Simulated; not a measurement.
# In on a Ga site in ThGa2, calculated

Computed with a plane-wave PAW code (scalar-relativistic, PAW set soft_2): PBEsol, no spin polarisation, 420 eV cutoff, k-mesh 3×3×3.

The relaxed host crystal (Kohn–Sham gap 0.25 eV on this mesh):

```yaml
crystal:
  lattice:
    - [-2.10695, 2.10695, 7.28589]
    - [2.10695, -2.10695, 7.28589]
    - [2.10695, 2.10695, -7.28589]
  atoms:
    - { symbol: Th, position: [0.00000, 0.00000, 0.00000] }
    - { symbol: Th, position: [0.75000, 0.25000, 0.50000] }
    - { symbol: Ga, position: [0.41674, 0.41674, 0.00000] }
    - { symbol: Ga, position: [0.16674, 0.66674, 0.50000] }
    - { symbol: Ga, position: [0.33326, 0.83326, 0.50000] }
    - { symbol: Ga, position: [0.58326, 0.58326, 0.00000] }
```

Supercell of 30 atoms, rows of the matrix [[2,-1,1],[-1,-2,-3],[0,2,1]] times the cell vectors; In on a Ga site at (0.417, 0.417, 0.000) in fractions of the cell above. Atoms are relaxed at the host's cell.

Distances from the In atom (Å), by shell of the perfect crystal:

| shell | perfect crystal | relaxed, charge 0 |
| --- | --- | --- |
| 3 Ga | 2.43 | 2.52 |
| 6 Th | 3.22 | 3.26 |

| charge | gap of the cell on the mesh (eV) |
| --- | --- |
| 0 | 0.22 |

Formation energy of the neutral defect: 0.88 eV, taking atoms from and to the elements' standard states (no corrections for gases), so it belongs to those chemical potentials alone.

Caveats: small supercell, so energies and levels can be off by tenths of an eV; the atoms kept the symmetry of the start, so a distorted state could lie lower.

Indium pushes its three Ga neighbours outwards from 2.43 to 2.52 Å, while the Th shell moves only from 3.22 to 3.26 Å. Both shifts follow from size: In belongs to the same group as Ga but has a larger valence shell, and the short, covalent bonds of the three-connected Ga network feel the mismatch most. The In–Ga contacts remain short for such a pair, which suggests that the surrounding framework holds the impurity under compression. This strain, together with weaker In–Ga bonding, probably accounts for much of the positive formation energy of 0.88 eV.

The gap is at odds with the metallic character expected of ThGa2 and most likely arises because the sparse mesh misses band crossings at the Fermi level. The small change to 0.22 eV is therefore no evidence of a defect level or of semiconducting behaviour. As In and Ga are isovalent, no marked doping is expected. The solubility of In remains open, since it also depends on competing Th–In phases.

Wall time of the runs, where recorded: PBEsol single point (30 atoms), 19 s; PBEsol cell relaxation (2 runs, 6 atoms), 21 to 53 s each; PBEsol relaxation (30 atoms), 6.7 min. They ran on 8 threads of Arm Neoverse N1. Launch command: `dft run input.yaml --threads 8 --pin off --max-ram 14336MiB --backend cpu --events-out ev --progress --plain --runs-dir out`. The times give a sense of scale, and aren't a controlled comparison. The machines were shared, so the times are rough. The program was a development build.
